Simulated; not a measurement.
# WS2: single point with the program

System: WS2 (parent space group No. 194, strained and rattled), 6 atoms in the cell.

Input (lattice in Å, positions in fractions of it)
```yaml
crystal:
  lattice:
    - [3.170288, 0.027763, -0.013348]
    - [-1.561101, 2.694676, 0.018421]
    - [-0.052469, 0.053319, 12.501327]
  atoms:
    - { symbol: W, position: [0.52938, 0.836169, 0.199175] }
    - { symbol: W, position: [0.871409, 0.510402, 0.698577] }
    - { symbol: S, position: [0.546293, 0.82912, 0.556799] }
    - { symbol: S, position: [0.883841, 0.515469, 0.063704] }
    - { symbol: S, position: [0.550435, 0.826889, 0.818642] }
    - { symbol: S, position: [0.927188, 0.498244, 0.319317] }
kpoints:
  mp_grid: { grid: [2, 2, 1] }
hamiltonian:
  xc: r2scan
  pseudopotentials:
    kind: all_electron
    nuclear_model: point
    lapw: { basis_error: "0.25 meV" }
scf:
  occupations: { method: fermi_dirac, width: 0.15 }
  convergence: { dr2_threshold: "1e-9 eV" }
  max_iter: 300
output:
  forces: true
  stress: true
```

Level of theory: r²SCAN, all-electron LAPW, point nucleus (development build).

Output, in brief

```json
{"Pressure": "3.43 GPa", "Largest force": "5.836 eV/Å on W1", "Smearing term TS": "0.9 meV/atom", "Gap on the mesh": "1.72 eV", "Electrons in bands": "144", "Irreducible k-points": "4", "CPU time": "of the order of 4 core-minutes on a shared host"}
```

```json
{"atom": "W1", "Fx (eV/Å)": "4.070", "Fy (eV/Å)": "0.408", "Fz (eV/Å)": "-4.162"}
{"atom": "W2", "Fx (eV/Å)": "1.766", "Fy (eV/Å)": "-1.063", "Fz (eV/Å)": "-4.669"}
{"atom": "S3", "Fx (eV/Å)": "-0.665", "Fy (eV/Å)": "0.520", "Fz (eV/Å)": "2.938"}
{"atom": "S4", "Fx (eV/Å)": "-1.043", "Fy (eV/Å)": "-0.147", "Fz (eV/Å)": "1.852"}
{"atom": "S5", "Fx (eV/Å)": "-1.084", "Fy (eV/Å)": "0.547", "Fz (eV/Å)": "1.797"}
{"atom": "S6", "Fx (eV/Å)": "-3.044", "Fy (eV/Å)": "-0.264", "Fz (eV/Å)": "2.245"}
```

Stress tensor in GPa, compression positive:
```
 2.92 -0.57 -4.36
-0.57  5.47 -0.57
-4.36 -0.57  1.90
```

The k-mesh is coarse, so these values belong to this mesh and can lie far from the converged ones. A gap read on the mesh is an upper bound of this method's gap, since the mesh can miss a band edge. Spin–orbit coupling is left out; with heavy elements it can shift the gap and split levels by tenths of an eV. Semilocal functionals give gaps that mostly lie well below measured ones.
